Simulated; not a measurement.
## Calculated quadrupolar parameters for TeO2

The cell is a COD entry, ions relaxed with PBE at fixed cell.

Space group P4_12_12 (No. 92); a = 4.7960, c = 7.6260 Å.

```
site  Wyckoff  site symmetry       x       y       z
  Te       4a            ..2  0.0197  0.0197  0.0000
   O       8b              1  0.1363  0.2538  0.1905
```

One atom of each set is listed.

All values are calculated (DFT, PBE, plane waves and PAW, scalar-relativistic, 420 eV cutoff, Γ-centred 5×5×3 k-points, Fermi–Dirac smearing 0.02 eV), not measured.

Conventions: |V_zz| ≥ |V_yy| ≥ |V_xx|, η = (V_xx − V_yy)/V_zz, C_Q = eQV_zz/h.

O-17: I = 5/2, Q = -25.58 mb. Nuclear quadrupole moments: year-2017 set (Pyykkö).

Question: What field gradients does the calculation give at each kind of site?

Answer: 

```
site  atoms                      first shell  V_xx, V_yy, V_zz (10²¹ V/m²)     η  C_Q (MHz)
  Te      4               4 O at 1.92–2.13 Å            14.66, 27.9, -42.6  0.31          –
   O      8  2 Te at 1.92–2.13 Å, angle 137°           -3.09, -9.15, 12.24  0.50      -7.57
```

At Te V_zz points towards the open side of its shell (within 1°). At O V_zz points along the shorter of its two bonds, to Te (within 11°).

Te has no stable isotope with a ground-state quadrupole moment in the table, so no C_Q is given.

Without spin–orbit coupling the gradients at and beside Te can be off by some per cent, at some sites by more.

Run time: a run of the calculation behind this (12 atoms in its input) took 41 s of wall time on one thread of Arm Neoverse V2. The command was `dft run input.yaml --threads 1 --pin off --max-ram 2560MiB --backend cpu --events-out ev --progress --plain --runs-dir out`. The host was shared with other jobs. The program was a development build.
